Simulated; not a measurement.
input.yaml

```yaml
crystal:
  lattice:
    - [3.15468382, 0.0, 0.0]
    - [0.0, 3.15468382, 0.0]
    - [0.0, 0.0, 3.15468382]
  atoms:
    - { symbol: Ta, position: [0.5, 0.5, 0.5] }
    - { symbol: Ru, position: [0.0, 0.0, 0.0] }
basis:
  ecutwfc: 420
kpoints:
  mp_grid: { grid: [14, 14, 14] }
hamiltonian:
  xc: pbesol
scf:
  occupations: { method: gaussian, width: 0.1 }
output:
  forces: true
  stress: true
  eigenvalues: true
  populations: true
```

Run as
```bash
dft run input.yaml --threads 1 --pin off --max-ram 1331MiB --backend cpu --events-out ev --progress --plain --runs-dir out
```

These are results of DFT PBEsol, scalar-relativistic, plane waves, PAW, not measurements.

From the run's log, abridged (final results; tables in files aren't shown):

```
SCF 1 converged in 6 iterations: F = -15623.517908 eV  dr2 = 3.46e-9
SCF converged after 6 iterations
Free energy (F): -15623.517908 eV
Harris-Foulkes:  -15623.517908 eV  (|F-HF|=2.66e-9)
Internal energy: -15623.501043 eV  (E = F + TS)
E sigma→0 (E₀):  -15623.509475 eV
Entropy (-TS):   -0.016865 eV (-8.432 meV/atom)
Fermi energy:    21.707082 eV
--- Per-component energies (eV) ---
  E_band       = -170.669649
  E_kinetic    = 880.769152
  E_local      = -1916.298460  (includes V_loc(G=0)·N_el)
  E_nonlocal   = 362.161002
  E_hartree    = 641.699095
  E_xc         = -406.728161
  E_vxc        = -442.828511  (∫ρ·V_xc dr)
  E_paw        = -11672.123042  (= ΣΔE_a)
  E_vpaw       = -337.872291  (= ΣTr[D̂ρ^β])
  E_aug_tail   = -0.000059  (compensation charges beyond the density's cutoff)
  E_ewald      = -3513.447512
  E_core_change = 0.466942  (= ΣΔE_core)
  E_smearing   = -0.016865  (= −TS)
--- Forces (eV/Å), atoms counted from 1 ---
  atom   1  Ta     0.00000000     0.00000000     0.00000000
  atom   2  Ru     0.00000000     0.00000000     0.00000000
--- Stress (GPa, compression-positive) ---
       -3.731470       0.000000       0.000000
        0.000000      -3.731470       0.000000
        0.000000       0.000000      -3.731470
  P = ⅓ Tr σ = -3.7315 GPa (-37.315 kbar)
--- Band table (eV; the first three rows and the last of 120) ---
  k-point 0: bands = ["-51.4388", "-46.8521", "-21.4429", "-21.4429", "-21.4429", "-13.2041", "-13.2041", "-13.2041", "12.7196", "15.6238", "15.6238", "19.2631", "19.2631", "19.2631", "22.7082", "22.7082", "25.8618", "25.8618", "25.8618"]
  k-point 1: bands = ["-51.4383", "-46.8517", "-21.4480", "-21.4419", "-21.4419", "-13.2225", "-13.2042", "-13.2042", "12.8361", "15.6817", "15.7140", "19.2526", "19.2526", "19.3016", "22.5706", "22.7568", "25.4487", "25.4487", "25.7790"]
  k-point 2: bands = ["-51.4368", "-46.8503", "-21.4621", "-21.4391", "-21.4391", "-13.2736", "-13.2045", "-13.2045", "13.1766", "15.8540", "15.9688", "19.2273", "19.2273", "19.4138", "22.1821", "22.8886", "24.5910", "24.5910", "25.5448"]
  k-point 119: bands = ["-51.4130", "-46.8135", "-21.5267", "-21.5267", "-21.5267", "-13.4990", "-13.4990", "-13.4990", "17.8710", "17.8710", "17.8710", "18.6559", "18.6559", "18.6559", "21.4123", "21.4123", "26.0680", "26.0680", "28.7914"]
--- Löwdin populations: 2 sites ---
  site symbol q [e]
     0     Ta     12.6864
     1     Ru     16.0957
  spilling = 0.007515 (of n_electrons = 29.000000)
```

The run converged.

Spin–orbit coupling is left out, which can shift energies with elements as heavy as these.

Timing: the PBEsol single point behind this (2 atoms in its input) needed 10 s (wall time) on one thread (processor not recorded). The program was a development build.
